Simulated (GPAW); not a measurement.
Runs of GPAW 26.7.0 on MnSe. It takes space group Fm-3m (No. 225, cubic). The conventional cell has a = 5.469 Å, b = 5.469 Å, c = 5.469 Å, α = 90.00°, β = 90.00°, γ = 90.00°. Se (site symmetry m-3m) has 6 Mn at 2.73 Å as nearest neighbours. Around Mn (site symmetry m-3m) lie 6 Se at 2.73 Å. The cell is a database's computed one.

| task | level | potentials or basis | spin | k mesh | cutoff (eV) | smearing | maxiter | fermi k mesh | convergence | band path | band points | mesh quality | gap on the mesh (eV) | pressure (GPa) | moment (μB) |
| --- | --- | --- | --- | --- | --- | --- | --- | --- | --- | --- | --- | --- | --- | --- | --- |
| Fermi surface | PBEsol+D3(BJ) | PAW data sets generated in the run's folder for this functional, pw | collinear, ferromagnetic start | 5 × 5 × 5 | 510 | fermi-dirac 0.01 eV | 150 | 8 × 8 × 8 | - | - | - | coarse | none | -10.4 | (a) |
| single point | r2SCAN | GPAW PAW data sets (gpaw-data 1.2.1), pw | collinear, ferromagnetic start | 7 × 7 × 7 | 500 | fermi-dirac 0.05 eV | 120 | - | default | - | - | not flagged | none | 0.1 | 4.97 |
| band structure | r2SCAN | GPAW PAW data sets (gpaw-data 1.2.1), pw | collinear, ferromagnetic start, SOC | 7 × 7 × 7 | 600 | fermi-dirac 0.05 eV | 150 | - | - | GXWKGLUWLK,UX | 100 | not flagged | - | 0.2 | 4.97 |
| band structure | PBEsol | PAW data sets generated in the run's folder for this functional, pw | collinear, ferromagnetic start, SOC | 8 × 8 × 8 | 600 | fermi-dirac 0.05 eV | 150 | - | - | GXWKGLUWLK,UX | 80 | not flagged | - | -6.2 | (b) |
| band structure | PBEsol | PAW data sets generated in the run's folder for this functional, pw | collinear, ferromagnetic start, SOC | 7 × 7 × 7 | 600 | fermi-dirac 0.05 eV | 150 | - | - | GXWKGLUWLK,UX | 100 | not flagged | - | -6.0 | 4.69 |
| one-shot levels on a semilocal density | LDA | the program's PAW data sets (release 1.2.1) made for this functional, pw | collinear, ferromagnetic start | 5 × 5 × 5 | 500 | fermi-dirac 0.05 eV | 150 | - | - | - | - | coarse | none | -10.1 | 4.52 |
| single point | LDA | the program's PAW data sets (release 1.2.1) made for this functional, pw | collinear, ferromagnetic start | 7 × 7 × 7 | 450 | fermi-dirac 0.05 eV | 120 | - | default | - | - | not flagged | none | -9.6 | 4.60 |
| single point | HSE06 | GPAW PAW data sets (gpaw-data 1.2.1), pw | collinear, ferromagnetic start | 3 × 3 × 3 | 500 | fermi-dirac 0.05 eV | 60 | - | - | - | - | coarse | 1.60 | - | 5.00 |

Alike in all rows: cell as given.

**Question.** Fill in the values left out.

**Answer.** (a) 4.55; (b) 4.68.

Caveats: some runs use coarse meshes; a cell with one magnetic atom can't hold antiferromagnetic order, which such compounds often take; semilocal functionals often make such compounds metallic where correlation or magnetic order opens a gap, which also shifts bond lengths (some runs); the cutoff is short for stress and forces, so pressures can be off by a GPa or more (some runs); the PAW data sets were made with another functional, which shifts forces and pressure a little (some runs); spin-orbit coupling was added after a scalar SCF, so levels and gaps hold it while energy, forces, pressure and moments don't (some runs); this program's spin-orbit splittings come out too wide for heavy elements (some runs); pairwise dispersion overbinds metals, which lowers pressure and volume (some runs).

A k mesh can miss the band edges, and the runs leave out spin-orbit coupling on Se.

A gap of «none» marks a metal or a gap under the smearing width.

Not every run made on this cell is shown here.

Run times: 8 timed runs behind this took 14 s to 7.9 min of wall time each (median 1.9 min), on 1 to 4 threads or MPI ranks of various AMD EPYC, Arm Neoverse and Intel Xeon processors. Of these: LDA single point, 14 s on one thread; r2SCAN single point, 49 s on one thread; PBEsol band structure (2 runs), 1.8 to 2.1 min each on one thread; HSE06 single point, 3.1 min on 4 MPI ranks; r2SCAN band structure, 7 min on one thread. The times give a sense of scale, and aren't a controlled comparison. The hosts were shared with other jobs.
